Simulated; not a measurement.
**YHg: strain energy, fitted**

YHg, Pm-3m, a = 3.727 Å. The structure is a COD entry; whether it is the stable form wasn't checked. The program: PBE, PAW, 420 eV, Γ-centred 12×12×12 mesh on 2 atoms, Gaussian smearing 0.10 eV; no spin polarisation. Series: shear of c along a, cell held, atoms fixed by symmetry; x is the strain in per cent (engineering shear). y is the free energy over the unstrained cell, V0 = 25.894 Å³/atom. Symmetry makes y even in x.

| x (%) | y (meV/atom) |
| --- | --- |
| 0.0 | 0.00 |
| 2.0 | 1.13 |
| 4.0 | ? |
| 6.0 | 10.16 |
| 8.0 | 17.84 |
| 12.0 | 38.98 |

Q: Fit y = c2 x² + c4 x⁴ to the other rows, turn c2 into a modulus, and predict the missing energy.

A: Least squares on the rows shown. y = 0.28550 x² − 0.00010285 x⁴. In eV per unit strain² c2 is 2.855; this is the shear stiffness (E = ½ C V0 γ²): 2 × 2.855 × 160.2 / (25.894) = 35 GPa. At x = 4.0 the fit asked for gives 4.54 meV/atom. The run gave 4.53 meV/atom, so the fit is 0.01 meV/atom too high, within the rms miss on the fitted rows (0.01 meV/atom).

Spin–orbit coupling is left out, which can shift energies with elements as heavy as these.

Cost: 6 of the runs behind this (PBE single point; inputs of 2 atoms) took 4 to 22 s of wall time each (median 13 s), on one thread (processor not recorded). The program was a development build.
